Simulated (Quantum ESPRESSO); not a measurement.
HfTe2:

```
Hf Te
1.0
     3.99240    0.00000    0.00000
    -1.99620    3.45752    0.00000
     0.00000    0.00000    7.03236
Hf Te
1 2
Direct
  0.00000 0.00000 0.00000
  0.66667 0.33333 0.75270
  0.33333 0.66667 0.24730
```

The cell is a database's computed one.

* Program: Quantum ESPRESSO 7.5
* Task: phonons
* Functional: PBE
* Potentials or basis: JTH 2.0 PBE
* Cutoff: 490 eV
* Density cutoff: 2939 eV
* k mesh: 8 × 8 × 4
* Occupations: gaussian, width 0.272 eV
* Spin: no spin polarisation
* Mixing beta: 0.5
* Most SCF iterations: 120
* SCF threshold: 6e-10 Ry

The cell and the atoms were relaxed first, to 33.02 Å³/atom (a = 3.972 Å, b = 3.972 Å, c = 7.248 Å, α = 90.00°, β = 90.00°, γ = 120.00°), and the response was taken there.

Which optical modes does the crystal have at the zone centre, and which show in infrared and Raman spectra?

The optical modes are Eu + Eg + A1g + A2u. Infrared active: Eu + A2u. Raman active: Eg + A1g.

Optical modes at Γ, degenerate ones joined:
| cm⁻¹ | components | symmetry | active in |
| --- | --- | --- | --- |
| 96 | 2 | Eu | IR |
| 99 | 2 | Eg | Raman |
| 138 | 1 | A1g | Raman |
| 174 | 1 | A2u | IR |

Caveat: the mesh is thin for the phonons of a metal; the cutoff is low for these files, which shifts pressure and relaxed volume; the layers were relaxed without a dispersion term, so their spacing and the soft interlayer modes are unreliable; this functional lacks dispersion, which binds the layers, so the pressure and a relaxed spacing across them are unreliable.

Run time: the PBE phonon run behind this took 18 min on one thread of Intel Xeon Platinum 8488C (Sapphire Rapids). The host was shared with other jobs.
